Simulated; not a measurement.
Runs of the program on PbS. It takes space group Cmcm (No. 63, orthorhombic). Conventional cell: a = 4.160 Å, b = 11.983 Å, c = 4.279 Å, α = 90.00°, β = 90.00°, γ = 90.00°. Pb (site symmetry m2m) has 5 S at 2.69 to 2.99 Å as nearest neighbours. Around S (site symmetry m2m) lie 5 Pb at 2.69 to 2.99 Å. Measurements of this composition are mostly on another form, of space group No. 225.

```tsv
task	level	cell	k mesh	cutoff (eV)	smearing	points for each segment of the path	atoms under strain	gap on the mesh (eV)	pressure (GPa)	relaxed volume (Å³/atom)	largest force (eV/Å)
band structure	revPBE	as given	7 × 7 × 6	420	fermi-dirac 0.05 eV	14	-	(a)	(c)	-	0.12
relaxation of cell and atoms	revPBE+D3(BJ)	relaxed	7 × 7 × 6	420	fermi-dirac 0.05 eV	-	-	1.25	0.0	25.09	0.01
band structure	r2SCAN	as given	7 × 7 × 6	500	fermi-dirac 0.05 eV	14	-	1.53	-0.1	-	(b)
band structure	BLYP	as given	7 × 7 × 6	420	fermi-dirac 0.05 eV	14	-	1.31	4.7	-	0.22
elastic constants	PBEsol	as given	5 × 5 × 5	420	fixed	-	clamped	1.13	-1.8	-	0.03
relaxation of cell and atoms	RPBE	relaxed	7 × 7 × 6	420	fermi-dirac 0.05 eV	-	-	1.73	0.0	37.88	-
relaxation of cell and atoms	revPBE+D4	relaxed	7 × 7 × 6	420	fermi-dirac 0.05 eV	-	-	1.29	0.0	25.44	-
relaxation of cell and atoms	revPBE	relaxed	7 × 7 × 6	420	fermi-dirac 0.05 eV	-	-	1.72	0.0	40.05	-
```

Alike in all rows: potentials or basis built-in PAW; no spin polarisation.

Problem. Estimate the missing entries.

Solution. (a) 1.32; (b) 0.04; (c) 2.5.

Caveats: spin-orbit coupling is left out, which as a rule narrows the gap of such compounds by several tenths of an eV; the PAW data sets come from PBE, with cores solved anew for the run's functional, which leaves a small shift of forces and pressure; odd divisions of the mesh miss points on the zone boundary, where band edges often lie, so the gap on the mesh can be too wide (some runs); the plane-wave basis is chosen anew once the cell has moved, so the energies of steps on either side of that aren't comparable (some runs); the k mesh misses the band edges, so the gap on the mesh is wider than the one along the path (some runs); the volume moved by over 15 % (some runs).

A k mesh can miss the band edges, and the runs leave out spin-orbit coupling on Pb.

Runs at the PBE level aren't shown here.

Run times: 8 timed runs behind this (inputs of 4 atoms) needed 23 s to 3.9 min of wall time each (median 83 s), on 2 threads of AMD EPYC (Zen 3). Of these: BLYP band structure, 23 s; revPBE band structure, 35 s; PBEsol elastic-constant run, 61 s; revPBE+D3(BJ) cell relaxation, 1.8 min; revPBE cell relaxation, 3.4 min; RPBE cell relaxation, 3.9 min. Launch command: `dft run input.yaml --threads 2 --pin off --max-ram 5632MiB --backend cpu --events-out ev --progress --plain --runs-dir out`. The times give a sense of scale, and aren't a controlled comparison. The hosts were shared with other jobs. The program was a development build.
